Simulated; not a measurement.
**YRh (Pm-3m), a vibration from a frozen displacement**

Computed with an electronic-structure code, DFT PBEsol, scalar-relativistic, plane waves, PAW. The runs took a 420 eV cutoff, a Γ-centred 14×14×14 mesh and Gaussian smearing (0.15 eV). No spin polarisation. Energies are free energies at this smearing, counted from the undisturbed cell; pressure is positive in compression.

Reference structure (as given, not relaxed at this level; it stands at -2.4 GPa, and it needn't be the usual structure):

```xyz
2
Lattice="3.4070 0.0000 0.0000 0.0000 3.4070 0.0000 0.0000 0.0000 3.4070" Properties=species:S:1:pos:R:3 pbc="T T T"
Y     1.7035    1.7035    1.7035
Rh    0.0000    0.0000    0.0000
```

Every Y atom is moved by x along the Cartesian unit vector (0.707, -0.707, 0.000); the cell and all other atoms stay fixed. The cell's volume is 39.55 Å³; the moved atoms weigh 88.906 u together and the others 102.906 u. Some rows repeat others by symmetry and weren't run.

```
  x (Å)  ΔE (meV/cell) total force on the moved atoms along the move (eV/Å) pressure (GPa)
-0.2000          70.37                                                0.7244         -1.3553
-0.1750          53.50                                                0.6256         -1.6132
-0.1500          39.06                                                0.5299         -1.8350
-0.1250          26.98                                                0.4370         -2.0214
-0.1000          17.19                                                0.3465         -2.1730
-0.0750           9.63                                                0.2580         -2.2902
-0.0500           4.27                                                0.1710         -2.3735
-0.0250           1.07                                                0.0851         -2.4234
 0.0000           0.00                                                0.0000         -2.4400
 0.0250           1.07                                               -0.0851         -2.4234
 0.0500           4.27                                               -0.1710         -2.3735
 0.0750           9.63                                               -0.2580         -2.2902
 0.1000          17.19                                               -0.3465         -2.1730
 0.1250          26.98                                               -0.4370         -2.0214
 0.1500          39.06                                               -0.5299         -1.8350
 0.1750          53.50                                               -0.6256         -1.6132
 0.2000          70.37                                               -0.7244         -1.3553
```

Q: What frequency belongs to this motion?

A: The force constant is k = −dF/dx = 3.405 eV/Å², from the parabola through x = -0.0250, 0 and 0.0250. In every cell the moved atoms swing against the rest, so the mass is μ = m₁m₂/(m₁ + m₂) = 47.697 u, and ν̃ = 521.5 cm⁻¹ × √(|k|/μ) = 139 cm⁻¹, at this cell's pressure of -2.4 GPa. To first order in x, and within 1 %, the force on every atom lies along the move and, within each of the two groups, in proportion to the atom's mass, so this is itself a mode at the zone centre of this cell.

Q: How far does the harmonic law reach?

A: At x = -0.200 Å, kx²/2 = 68.11 meV against the computed 70.37 meV (+3.3 %): the well is still close to harmonic there.

Q: The pressure changes with x². What does that say about the frequency under compression?

A: With E = k(V)x²/2, k ∝ V^(−2γ) and x scaling with the cell as V^(1/3), P − P0 = −∂E/∂V = (2γ − 2/3) ΔE/V. At x = 0.0500 Å, V(P − P0) = 39.55 × 0.06648 / 160.2 eV = 16.41 meV and ΔE = 4.27 meV, so γ = 1/3 + V(P − P0)/(2ΔE) = 2.25. This is the Grüneisen parameter of the motion under uniform scaling of the cell: shrinking the cell evenly by 1 % in volume raises the frequency by about 2.25 %.

In a metal these slopes depend on the k mesh and the smearing.

Run times: 9 of the runs behind this (PBEsol single point; inputs of 2 atoms) needed 4.2 to 40 s of wall time each (median 35 s), on one thread of Arm Neoverse V1. Launch command: `dft run input.yaml --threads 1 --pin off --max-ram 2560MiB --backend cpu --events-out ev --progress --plain --runs-dir out`. The hosts were shared, so the times are rough. The program was a development build.
